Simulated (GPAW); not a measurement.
## SmO in GPAW: convergence with bands over the usual count

Input of the first run (bands over the usual count 0.72); the others differ in this setting and in those tied to it:

File run.py:

```python
from ase.dft.bandgap import bandgap
from ase.io import read, write
from ase.units import GPa
from gpaw import GPAW, PW

atoms = read('SmO.xyz')
atoms.set_initial_magnetic_moments([5.0, 0.0])

calc = GPAW(mode=PW(800),
            xc='LDA',
            kpts={'size': (7, 7, 7), 'gamma': True},
            occupations={'name': 'fermi-dirac', 'width': 0.05},
            nbands=18,
            convergence={'density': 1e-05, 'energy': 1e-05},
            maxiter=100,
            txt='gpaw.txt')
atoms.calc = calc
energy = atoms.get_potential_energy()
forces = atoms.get_forces()
stress = atoms.get_stress()
calc.write('gs.gpw')
write('result.traj', atoms)
print(f'Energy: {energy:.6f} eV')
print('Forces (eV/A):')
print(forces.round(4))
print('Stress (GPa):', (stress / GPa).round(3))
print('Moments:', calc.get_magnetic_moments().round(3))
print('Fermi level:', round(calc.get_fermi_level(), 4), 'eV')
print(f'Gap: {bandgap(calc)[0]:.4f} eV, direct: {bandgap(calc, direct=True)[0]:.4f} eV')
```

File SmO.xyz:

```xyz
2
Lattice="0.0000000000 2.5160000000 2.5160000000 2.5160000000 0.0000000000 2.5160000000 2.5160000000 2.5160000000 0.0000000000" Properties=species:S:1:pos:R:3 pbc="T T T"
Sm     0.0000000000      0.0000000000      0.0000000000
O      2.5160000000      2.5160000000      2.5160000000
```

Potentials or basis: the program's PAW data sets (release 1.2.1) made for this functional, pw.

Command:

```bash
$ OMP_NUM_THREADS=1 python run.py
```

Hardware: 1 thread of Arm Neoverse V1, with other jobs on the host.

| bands over the usual count | energy less the tightest run, at zero smearing (meV/atom) | SCF cycles | CPU time (s) | peak memory (GiB) |
| --- | --- | --- | --- | --- |
| 0.72 | 0.00 | 15 | 42 | 0.2 |
| 0.8 | 0.00 | 15 | 44 | 0.2 |
| 0.9 | 0.00 | 15 | 49 | 0.2 |
| 1 | 0.00 | 15 | 52 | 0.21 |
| 1.3 | 0.00 | 15 | 68 | 0.21 |
| 1.7 | 0.00 | 15 | 86 | 0.23 |
| 2.5 | 0.00 | 15 | 130 | 0.25 |

Against the tightest run, the energy stays within 1 meV/atom from 0.72 on. The tightest run that finished is the yardstick and may itself not be fully converged.

Caveat, for the tightest run too: one-centre terms of the f shell are cut off; the magnetic or orbital state may not be the lowest; spin-orbit coupling is left out, which moves the levels of the heavy elements; without U or exact exchange the f levels are misplaced, which can close gaps and shift moments and volumes. The state reached can hang on the start; a lower one may exist.
